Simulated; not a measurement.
**SnSb: enthalpy against pressure**

SnSb, R-3m, a = 4.371 Å, c = 10.739 Å. The structure is a COD entry; whether it is the stable form wasn't checked. The program: PBE, PAW, 420 eV, Γ-centred 12×12×12 mesh on 2 atoms, Gaussian smearing 0.10 eV; no spin polarisation. Cell and atoms are relaxed at each pressure, and no other structure is tried, so the rows at high pressure may lie past a change of phase. y is the enthalpy over the state at zero pressure; there V0 = 29.622 Å³/atom. The pressures are the targets, met within 0.05 GPa.

```tsv
P (GPa)	y (eV/atom)
-3.0	-0.5730
0.0	0.0000
3.0	0.5398
8.0	1.3880
15.0	2.4979
30.0	?
60.0	8.5378
```

Question: Fit y = c1 P + c2 P² + c3 P³ to the other rows, say what c1 and c2 mean, and predict the missing value.

Answer: Least squares on the rows shown. y = 0.18463 P − 0.0013885 P² + 1.1383×10⁻⁵ P³. Since dH/dP = V, c1 is V0: 0.18463 eV/GPa × 160.2 = 29.578 Å³ against 29.622; c2 = −V0/(2B0) gives B0 = 66 GPa, where a Birch–Murnaghan fit to the volumes of the same runs (not shown) gives 51 GPa: a cubic over this range folds the higher terms into c2. Above P = −c2/(3 c3) = 41 GPa the cubic's slope, the volume, would rise with pressure, so the form fails there. At P = 30.0 the fit asked for gives 4.5966 eV/atom. The run gave 4.6730 eV/atom, so the fit is 0.0764 eV/atom too low, 0.84 % of the span of the series, against an rms of 0.0041 eV/atom on the fitted rows. With a term in P⁴ added, a fit to the same known rows predicts 4.7524 eV/atom, which misses by about as much or more on the other side: the known rows don't fix the higher terms. Also, this row ran on the mesh 15×15×15, its neighbour on 12×12×12, which can shift it a little.

The mesh isn't the same in all rows (12×12×12, 15×15×15).

Timing: 7 of the runs behind this (inputs of 2 atoms) took 55 s to 2.5 min of wall time each (median 79 s), on one thread of Arm Neoverse V1 (where recorded). For example: PBE cell relaxation, 55 s. Some hosts were shared, and the program was a development build.
